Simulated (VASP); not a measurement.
A run of VASP 6.6.1 is set up as follows.

The input INCAR:

```
SYSTEM = EuO
PREC = Accurate
ENCUT = 520
EDIFF = 1E-6
ISMEAR = 1
SIGMA = 0.1
LREAL = .FALSE.
LASPH = .TRUE.
NELM = 150
ALGO = Fast
ISIF = 2
LWAVE = .FALSE.
LCHARG = .FALSE.
ISPIN = 2
MAGMOM = 4.9 0
LORBIT = 11
LMAXMIX = 6
GGA = PS
NBANDS = 22
```

File KPOINTS:

```
Automatic mesh
0
G
  9 9 9
  0 0 0
```

The input POSCAR:

```
EuO
1.0
    0.0000000000      2.5546880705      2.5546880705
    2.5546880705      0.0000000000      2.5546880705
    2.5546880705      2.5546880705      0.0000000000
Eu O
1 1
Direct
    0.0000000000      0.0000000000      0.0000000000
    0.5000000000      0.5000000000      0.5000000000
```

Potentials or basis: VASP PAW PBE potentials, release 64 (Eu, O).

Command:

```bash
$ cat potpaw_PBE.64/Eu/POTCAR potpaw_PBE.64/O/POTCAR > POTCAR
$ mpirun -np 1 vasp_std > vasp.out
```

(1) Estimate the net moment.

(2) Predict the pressure.

(3) Predict the band gap on the k mesh.

Answers

(1) 6.96 μB per cell.

(2) -8.1 GPa.

(3) none (metal or under the smearing width).

Caveat: the PAW data sets were made with another functional, which shifts forces and pressure a little; spin-orbit coupling is left out, which moves the levels of the heavy elements; a cell with one magnetic atom can't hold antiferromagnetic order, which such compounds often take; without U or exact exchange the f levels are misplaced, which can close gaps and shift moments and volumes.

The gap isn't set beside the measured one, since this odd mesh misses points on the zone boundary.

Timing: the PBEsol single point behind this (2 atoms in its input) took 90 s on one MPI rank of AMD EPYC 9R45 (Zen 5). The host was shared with other jobs.
